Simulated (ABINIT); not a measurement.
# YSb (Fm-3m) in ABINIT: notebook, part 2 of 2

ABINIT 10.8.3 (patched build). Earlier steps stand in the parts before.

**4. Band structure, SCAN**

Input file run.abi:

```
ndtset 2

pp_dirpath "./"
pseudos "Sb.GGA_PBE-JTH.xml, Y.GGA_PBE-JTH.xml"

acell 3*1.0
rprim
     0.0000000000     5.8487023557     5.8487023557
     5.8487023557     0.0000000000     5.8487023557
     5.8487023557     5.8487023557     0.0000000000
ntypat 2
znucl 51 39
natom 2
typat 1 2
xred
     0.0000000000     0.0000000000     0.0000000000
     0.5000000000     0.5000000000     0.5000000000

ecut 19.0
pawecutdg 38.0

ixc -263267
usekden 1
pawxcdev 0

occopt 3
tsmear 0.00183747

nstep 100

iomode 3
prtwf 0
prteig 0
prtebands 0
enunit 1
prtden1 1
prtkden1 1
prtvha1 1
prtvclmb1 1
prtpot1 1

kptopt1 1
ngkpt1 8 8 8
nshiftk1 1
shiftk1 0.0 0.0 0.0
nband1 17
tolvrs1 1.0e-7

iscf2 -2
getden2 1
getkden2 1
nband2 23
nbdbuf2 4
tolwfr2 1.0e-11
kptopt2 -9
ndivsm2 6
prteig2 1
kptbounds2
     0.0000000000     0.0000000000     0.0000000000
     0.5000000000     0.0000000000     0.5000000000
     0.5000000000     0.2500000000     0.7500000000
     0.3750000000     0.3750000000     0.7500000000
     0.0000000000     0.0000000000     0.0000000000
     0.5000000000     0.5000000000     0.5000000000
     0.6250000000     0.2500000000     0.6250000000
     0.5000000000     0.2500000000     0.7500000000
     0.5000000000     0.5000000000     0.5000000000
     0.3750000000     0.3750000000     0.7500000000
```

Potentials or basis: JTH PAW PBE v2.0.

Command:

```sh
> abinit run.abi > log 2>&1
```

run.abo:

```text
.Version 10.8.3 of ABINIT
 DATASET    1 : space group Fm -3 m (#225); Bravais cF (face-center cubic)
================================================================================
 Values of the parameters that define the memory need for DATASET  1.
     intxc =       0    ionmov =       0      iscf =      17    lmnmax =      18
     lnmax =       6     mgfft =      36  mpssoang =       3    mqgrid =    3001
     natom =       2  nloc_mem =       2    nspden =       1   nspinor =       1
    nsppol =       1      nsym =      48    n1xccc =       1    ntypat =       2
    occopt =       3   xclevel =       2
       mpw =        1604          nfft =       46656          nkpt =          29
 PAW method is used; the additional fine FFT grid is defined by:
   mgfftf=        48    nfftf =    110592
================================================================================
================================================================================

 DATASET    2 : space group Fm -3 m (#225); Bravais cF (face-center cubic)
================================================================================
 Values of the parameters that define the memory need for DATASET  2.
     intxc =       0    ionmov =       0      iscf =      -2    lmnmax =      18
     lnmax =       6     mgfft =      36  mpssoang =       3    mqgrid =    3001
     natom =       2  nloc_mem =       2    nspden =       1   nspinor =       1
    nsppol =       1      nsym =      48    n1xccc =       1    ntypat =       2
    occopt =       3   xclevel =       2
       mpw =        1604          nfft =       46656          nkpt =         103
 PAW method is used; the additional fine FFT grid is defined by:
   mgfftf=        48    nfftf =    110592
================================================================================
================================================================================

--------------------------------------------------------------------------------
------------- Echo of variables that govern the present computation ------------
--------------------------------------------------------------------------------
 -outvars: echo values of preprocessed input variables --------
            acell      1.0000000000E+00  1.0000000000E+00  1.0000000000E+00 Bohr
              amu      1.21753000E+02  8.89058500E+01
             ecut      1.90000000E+01 Hartree
           enunit           1
           getden1          0
           getden2          1
          getkden1          0
          getkden2          1
             iscf1         17
             iscf2         -2
                       outvar_i_n : Printing only first  50 k-points.
              ixc     -263267
           jdtset        1    2
                       outvar_i_n : Printing only first  50 k-points.
           kptopt1          1
           kptopt2         -9
         kptrlatt        8    0    0      0    8    0      0    0    8
          kptrlen1     6.61705135E+01
          kptrlen2     3.00000000E+01
            natom           2
            nband1         17
            nband2         23
           nbdbuf1          0
           nbdbuf2          4
           ndtset           2
           ndivsm1          0
           ndivsm2          6
            ngfft          36      36      36
          ngfftdg          48      48      48
             nkpt1         29
             nkpt2        103
            nstep         100
             nsym          48
           ntypat           2
[... 1117 lines left out ...]
Result for kinetic energy density :

--------------------------------------------------------------------------------
 Total kinetic energy density [Ha/Bohr^3]
)     Maximum=    1.1888E+00  at reduced coord.    0.5000    0.5000    0.5000
)     Minimum=    1.7238E-03  at reduced coord.    0.2500    0.2500    0.2500
   Integrated=    1.4994E+01
--------------------------------------------------------------------------------

--- !ResultsGS
iteration_state: {dtset: 2, }
comment   : Summary of ground state results
lattice_vectors:
- [  0.0000000,   5.8487024,   5.8487024, ]
- [  5.8487024,   0.0000000,   5.8487024, ]
- [  5.8487024,   5.8487024,   0.0000000, ]
lattice_lengths: [   8.27131,    8.27131,    8.27131, ]
lattice_angles: [ 60.000,  60.000,  60.000, ] # degrees, (23, 13, 12)
lattice_volume:   4.0013686E+02
convergence: {deltae:  0.000E+00, res2:  0.000E+00, residm:  9.997E-12, diffor:  0.000E+00, }
etotal    :  -8.93994704E+01
entropy   :   0.00000000E+00
fermie    :   2.70543965E-01
cartesian_stress_tensor: null
pressure_GPa: null
xred      :
- [  0.0000E+00,   0.0000E+00,   0.0000E+00, Sb]
- [  5.0000E-01,   5.0000E-01,   5.0000E-01,  Y]
cartesian_forces: null
force_length_stats: {min: null, max: null, mean: null, }
...

 Integrated electronic density in atomic spheres:
 ------------------------------------------------
 Atom  Sphere_radius  Integrated_density
    1        2.40089         12.64385026
    2        2.22007          8.01222275

================================================================================

 ----iterations are completed or convergence reached----

 Mean square residual over all n,k,spin=   56.643E-13; max=  99.966E-13
 reduced coordinates (array xred) for    2 atoms
       0.000000000000      0.000000000000      0.000000000000
       0.500000000000      0.500000000000      0.500000000000

 cartesian coordinates (angstrom) at end:
    1      0.00000000000000     0.00000000000000     0.00000000000000
    2      3.09499999789145     3.09499999789145     3.09499999789145
 length scales=  1.000000000000  1.000000000000  1.000000000000 bohr
              =  0.529177210544  0.529177210544  0.529177210544 angstroms
 Eigenvalues (   eV  ) for nkpt= 103  k points:
 kpt#   1, nband= 23, wtk=  1.00000, kpt=  0.0000  0.0000  0.0000 (reduced coord)
 -37.32957  -21.32061  -21.32061  -21.28982  -21.28982  -21.28982  -16.51793  -16.51793
 -16.51793   -2.90106    8.06447    8.06447    8.06447    8.69223    8.69223    8.69223
   9.20330    9.20330   11.77169   14.42293   19.44776   19.46507   19.48024
 kpt#   2, nband= 23, wtk=  1.00000, kpt=  0.0294  0.0000  0.0294 (reduced coord)
 -37.32951  -21.32070  -21.32060  -21.28988  -21.28972  -21.28972  -16.51830  -16.51819
 -16.51819   -2.88856    7.83080    7.96668    7.96668    8.67156    8.80914    8.80914
   9.20952    9.39986   11.85845   14.46145   19.07454   19.11740   19.45314
 kpt#   3, nband= 23, wtk=  1.00000, kpt=  0.0588  0.0000  0.0588 (reduced coord)
 -37.32934  -21.32131  -21.32041  -21.28993  -21.28954  -21.28954  -16.51944  -16.51897
 -16.51897   -2.85153    7.36757    7.77494    7.77494    8.61175    9.05764    9.05764
   9.22803    9.74533   12.12399   14.57447   18.64937   18.65036   18.95939
 kpt#   4, nband= 23, wtk=  1.00000, kpt=  0.0882  0.0000  0.0882 (reduced coord)
 -37.32906  -21.32223  -21.32030  -21.29002  -21.28932  -21.28932  -16.52140  -16.52025
 -16.52025   -2.79137    6.86199    7.57265    7.57265    8.51850    9.25820    9.35152
   9.35152   10.05271   12.56681   14.75453   18.24323   18.24351   18.33749
 kpt#   5, nband= 23, wtk=  1.00000, kpt=  0.1176  0.0000  0.1176 (reduced coord)
[... 381 lines left out ...]
 -16.52220   -1.46723    3.88727    4.93735    5.73570    9.31134   10.65140   10.79865
  11.81952   12.27293   13.29485   15.74635   16.62320   17.13078   19.23461
 kpt# 101, nband= 23, wtk=  1.00000, kpt=  0.4000  0.4000  0.7000 (reduced coord)
 -37.32350  -21.32476  -21.32120  -21.28919  -21.28602  -21.28496  -16.58898  -16.56266
 -16.52582   -1.48251    4.11313    4.81070    5.79805    9.06923   10.70448   10.92094
  11.60521   12.02173   13.45426   15.85781   16.50563   17.60759   19.06732
 kpt# 102, nband= 23, wtk=  1.00000, kpt=  0.3875  0.3875  0.7250 (reduced coord)
 -37.32339  -21.32390  -21.32037  -21.28952  -21.28569  -21.28470  -16.58471  -16.56922
 -16.52934   -1.50019    4.35161    4.68529    5.86448    8.84501   10.77346   11.06364
  11.40991   11.77081   13.48692   16.06597   16.42453   18.07027   18.89428
 kpt# 103, nband= 23, wtk=  1.00000, kpt=  0.3750  0.3750  0.7500 (reduced coord)
 -37.32333  -21.32305  -21.31988  -21.28985  -21.28534  -21.28450  -16.58486  -16.56981
 -16.53260   -1.52138    4.55006    4.61213    5.93458    8.64428   10.85408   11.18033
  11.29019   11.52348   13.39698   16.36484   16.36652   18.36358   18.86931

== END DATASET(S) ==============================================================
================================================================================

 -outvars: echo values of variables after computation  --------
            acell      1.0000000000E+00  1.0000000000E+00  1.0000000000E+00 Bohr
           etotal1    -8.9399470440E+01
            fcart1    -0.0000000000E+00 -0.0000000000E+00 -0.0000000000E+00
                      -0.0000000000E+00 -0.0000000000E+00 -0.0000000000E+00
            rprim      0.0000000000E+00  5.8487023557E+00  5.8487023557E+00
                       5.8487023557E+00  0.0000000000E+00  5.8487023557E+00
                       5.8487023557E+00  5.8487023557E+00  0.0000000000E+00
           strten1    -4.7428878294E-05 -4.7428878294E-05 -4.7428878294E-05
                       0.0000000000E+00  0.0000000000E+00  0.0000000000E+00
           xangst      0.0000000000E+00  0.0000000000E+00  0.0000000000E+00
                       3.0949999979E+00  3.0949999979E+00  3.0949999979E+00
             xred      0.0000000000E+00  0.0000000000E+00  0.0000000000E+00
                       5.0000000000E-01  5.0000000000E-01  5.0000000000E-01
 Calculation completed.
```

What came out:

```yaml
Free_energy: -2432.6835 eV
Pressure: 1.4 GPa
Band_gap_on_the_k_mesh: none (metal or under the smearing width)
Valence_electrons_inside_the_program's_atomic_spheres: Sb 12.64; Y 8.01
```

Levels at the corners of the path, in eV from the Fermi level:
```csv
point,band 11,band 12,band 13,band 14,band 15,band 16
Γ,0.70,0.70,0.70,1.33,1.33,1.33
X,-3.06,-0.84,-0.84,-0.26,2.70,3.33
W,-2.52,-2.52,-2.32,2.60,2.60,3.07
K,-2.81,-2.75,-1.43,1.28,3.49,3.82
Γ,0.70,0.70,0.70,1.33,1.33,1.33
L,-4.31,-1.87,-1.87,3.23,3.23,3.54
U,-2.81,-2.75,-1.43,1.28,3.49,3.82
W,-2.52,-2.52,-2.32,2.60,2.60,3.07
L,-4.31,-1.87,-1.87,3.23,3.23,3.54
K,-2.81,-2.75,-1.43,1.28,3.49,3.82
```

Caveat: the PAW data sets were made with another functional, which shifts forces and pressure a little; spin-orbit coupling is left out, which moves the levels of the heavy elements.

**5. For comparison**

An earlier run on the cell as given: functional PBE; potentials or basis JTH PAW PBE v2.0; cutoff 435 eV; k mesh 8 × 8 × 8; occupations fermi-dirac, width 0.05 eV; no spin polarisation.

* Pressure: 0.3 GPa
* Band gap on the k mesh: none (metal or under the smearing width)
* Valence electrons inside the program's atomic spheres: Sb 12.60; Y 8.03

**6. The runs side by side**

```tsv
task	level	spin	cutoff (eV)	fine-grid cutoff	gap on the mesh (eV)	pressure (GPa)
band structure	SOGGA	SOC, no magnetisation	435	870.764 eV	none	-3.0
equation of state	SOGGA	off	435	870.764 eV	-	-
band structure	SCAN	off	517	1034.03 eV	none	1.4
single point	PBE	off	435	870.764 eV	none	0.3
```

Alike in all rows: potentials or basis JTH PAW PBE v2.0; cell as given; k mesh 8 × 8 × 8; smearing fermi-dirac 0.05 eV.

The pressure there spans -3.0 GPa (SOGGA) to 1.4 GPa (SCAN); a positive pressure means that this level wants a larger cell, a negative one a smaller.

Caveats: the PAW data sets were made with another functional, which shifts forces and pressure a little (some runs); pressures at fixed basis lie under the slope of the energies (some runs); spin-orbit coupling is left out, which moves the levels of the heavy elements (some runs).

Total energies depend on the potentials used, so only differences within one code and one set of settings carry meaning.
